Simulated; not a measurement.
# Ca5P3O12F — O-17 NMR of the central transition

Cell: a Materials Project structure (computed, not necessarily an observed phase), taken as it stands.

```cif
data_structure
_symmetry_space_group_name_H-M 'P 1'
_symmetry_Int_Tables_number 1
_cell_length_a 9.4753
_cell_length_b 9.4753
_cell_length_c 6.9396
_cell_angle_alpha 90.000
_cell_angle_beta 90.000
_cell_angle_gamma 120.000
_cell_volume 539.58
loop_
_atom_site_label
_atom_site_type_symbol
_atom_site_fract_x
_atom_site_fract_y
_atom_site_fract_z
_atom_site_occupancy
Ca1 Ca 0.33333 0.66667 0.00014 1
Ca2 Ca 0.66667 0.33333 0.50014 1
Ca3 Ca 0.66667 0.33333 0.99984 1
Ca4 Ca 0.33333 0.66667 0.49984 1
Ca5 Ca 0.24335 0.24750 0.25039 1
Ca6 Ca 0.75250 0.99585 0.25039 1
Ca7 Ca 0.00415 0.75665 0.25039 1
Ca8 Ca 0.75665 0.75250 0.75039 1
Ca9 Ca 0.24750 0.00415 0.75039 1
Ca10 Ca 0.99585 0.24335 0.75039 1
P11 P 0.39779 0.02837 0.25017 1
P12 P 0.97163 0.36942 0.25017 1
P13 P 0.63058 0.60221 0.25017 1
P14 P 0.60221 0.97163 0.75017 1
P15 P 0.02837 0.63058 0.75017 1
P16 P 0.36942 0.39779 0.75017 1
O17 O 0.32669 0.84137 0.25004 1
O18 O 0.15863 0.48533 0.25004 1
O19 O 0.51467 0.67331 0.25004 1
O20 O 0.67331 0.15863 0.75004 1
O21 O 0.84137 0.51467 0.75004 1
O22 O 0.48533 0.32669 0.75004 1
O23 O 0.34007 0.08327 0.07028 1
O24 O 0.91673 0.25680 0.07028 1
O25 O 0.74320 0.65993 0.07028 1
O26 O 0.65993 0.91673 0.57028 1
O27 O 0.08327 0.74320 0.57028 1
O28 O 0.25680 0.34007 0.57028 1
O29 O 0.65928 0.91647 0.93024 1
O30 O 0.08353 0.74281 0.93024 1
O31 O 0.25719 0.34072 0.93024 1
O32 O 0.34072 0.08353 0.43024 1
O33 O 0.91647 0.25719 0.43024 1
O34 O 0.74281 0.65928 0.43024 1
O35 O 0.58780 0.12106 0.24986 1
O36 O 0.87894 0.46674 0.24986 1
O37 O 0.53326 0.41220 0.24986 1
O38 O 0.41220 0.87894 0.74986 1
O39 O 0.12106 0.53326 0.74986 1
O40 O 0.46674 0.58780 0.74986 1
F41 F 0.00000 0.00000 0.26708 1
F42 F 0.00000 0.00000 0.76708 1
```

Atom numbers follow the list; atoms alike are taken as one site, whose name carries the number of the first.

Computed with an electronic-structure code: DFT, r2SCAN, plane waves and PAW, scalar-relativistic, 500 eV cutoff, Γ-centred 3×3×3 k-points, Fermi–Dirac smearing 0.02 eV.

O-17 has I = 5/2 and Q = -25.58 mb (Pyykkö 2018); at 11.7 T its Larmor frequency is ν₀ = 67.6 MHz. Only the quadrupole interaction is simulated: positions count from each site's isotropic chemical shift, and J coupling is left out, as are shift anisotropy and dipolar coupling, which fast spinning averages.

Problem. Simulate the second-order pattern (fast magic-angle spinning, Gaussian broadening 0.3 kHz) of site O17 (1 P at 1.55 Å; also 3 Ca at 2.42–2.74 Å).

Solution. The calculation gives C_Q = -5.15 MHz and η = 0.12, so ν_Q = 0.772 MHz and the centre of gravity lies at -35.0 ppm (-2.36 kHz).

offset (kHz), height and a bar:
```
   -6.169          0 
   -6.018          1 
   -5.868          4 #
   -5.718          6 ##
   -5.568          7 ##
   -5.418          7 ##
   -5.268          7 ##
   -5.118          7 ##
   -4.967          7 ##
   -4.817          7 ##
   -4.667          7 ##
   -4.517          8 ##
   -4.367          8 ##
   -4.217          8 ##
   -4.067         12 ####
   -3.917         28 ########
   -3.766         55 ################
   -3.616         78 #######################
   -3.466         82 #########################
   -3.316         69 #####################
   -3.166         59 ##################
   -3.016         53 ################
   -2.866         50 ###############
   -2.716         48 ###############
   -2.565         48 ##############
   -2.415         47 ##############
   -2.265         48 ##############
   -2.115         48 ###############
   -1.965         50 ###############
   -1.815         52 ################
   -1.665         55 #################
   -1.514         61 ##################
   -1.364         70 #####################
   -1.214         86 ##########################
   -1.064        100 ##############################
   -0.914         90 ###########################
   -0.764         63 ###################
   -0.614         28 ########
   -0.464          6 ##
   -0.313          0
```

At O17 V_zz points along its bond to P (within 1°).

The largest force is 0.5 eV/Å, so the atoms aren't at the calculated equilibrium and relaxing them would move these values.

The run behind this (42 atoms in its input) took 4.7 min of wall time on one thread of Arm Neoverse V1. The command was `dft run input.yaml --threads 1 --pin off --max-ram 2560MiB --backend cpu --events-out ev --progress --plain --runs-dir out`. The host was shared, so the time is rough. The program was a development build.
